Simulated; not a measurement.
Random displacements in ZrS₂

Computed with an electronic-structure code, DFT PBEsol, scalar-relativistic, plane waves, PAW. Settings: plane waves to 420 eV, k-mesh 6×6×6 (Γ-centred), Gaussian smearing 0.05 eV. No spin polarisation. Energies are free energies at this smearing, counted from the undisturbed cell; pressure is positive in compression.

Reference structure (as given, not relaxed at this level):

```xyz
12
Lattice="-3.6300 0.0000 5.8500 -3.6300 0.0000 -5.8500 3.6300 -6.2873 0.0000" Properties=species:S:1:pos:R:3 pbc="T T T"
Zr   -1.8150   -3.1437    0.0000
Zr   -3.6300    0.0000    0.0000
Zr    1.8150   -3.1437    0.0000
Zr    0.0000    0.0000    0.0000
S    -1.8150   -1.0479    1.4578
S     0.0000   -4.1916    1.4578
S    -5.4450   -1.0479    1.4578
S    -3.6300   -4.1916    1.4578
S    -3.6300   -2.0958   -1.4578
S    -1.8150   -5.2395   -1.4578
S     0.0000   -2.0958   -1.4578
S     1.8150   -5.2395   -1.4578
```

The cell holds layers and no dispersion correction was added, so their binding is poorly described.

The atoms are displaced (Å, in the unstrained cell):

| atom | ux | uy | uz |
| --- | --- | --- | --- |
| Zr1 | 0.019 | -0.150 | 0.088 |
| Zr2 | -0.022 | -0.151 | 0.077 |
| Zr3 | 0.076 | -0.011 | -0.030 |
| Zr4 | -0.102 | -0.044 | -0.090 |
| S5 | -0.025 | 0.006 | 0.052 |
| S6 | 0.186 | 0.108 | 0.078 |
| S7 | -0.007 | -0.152 | -0.049 |
| S8 | -0.030 | 0.003 | 0.034 |
| S9 | 0.012 | 0.084 | -0.038 |
| S10 | -0.233 | 0.231 | 0.041 |
| S11 | 0.106 | 0.077 | -0.085 |
| S12 | 0.020 | 0.000 | -0.079 |

Strain (Voigt, engineering shear): (0.0340, -0.0446, 0.0197, 0.0244, -0.0412, -0.0305).

(1) What are the energy change, the stress and the forces?

## Answers

(1) ΔE = 109.2 meV/atom; stress (xx, yy, zz, yz, xz, xy; compression positive) (-4.47, 5.03, -1.96, 3.01, 1.22, 1.73) GPa; gap on the mesh 0.66 eV.
```tsv
atom	Fx (eV/Å)	Fy	Fz
Zr1	0.33	1.55	1.54
Zr2	0.61	1.01	0.22
Zr3	-0.92	-0.83	-0.79
Zr4	-0.05	-0.05	0.46
S5	0.18	0.26	-0.57
S6	-0.89	-0.64	-1.09
S7	0.38	1.54	0.27
S8	0.76	-0.29	-0.45
S9	-0.05	-0.12	0.39
S10	0.74	-1.76	-1.15
S11	-0.59	-0.52	0.59
S12	-0.50	-0.14	0.59
```

Cost: 1 run of about 1.8 core-minutes, on Intel Xeon Platinum 8488C (Sapphire Rapids) (shared hosts).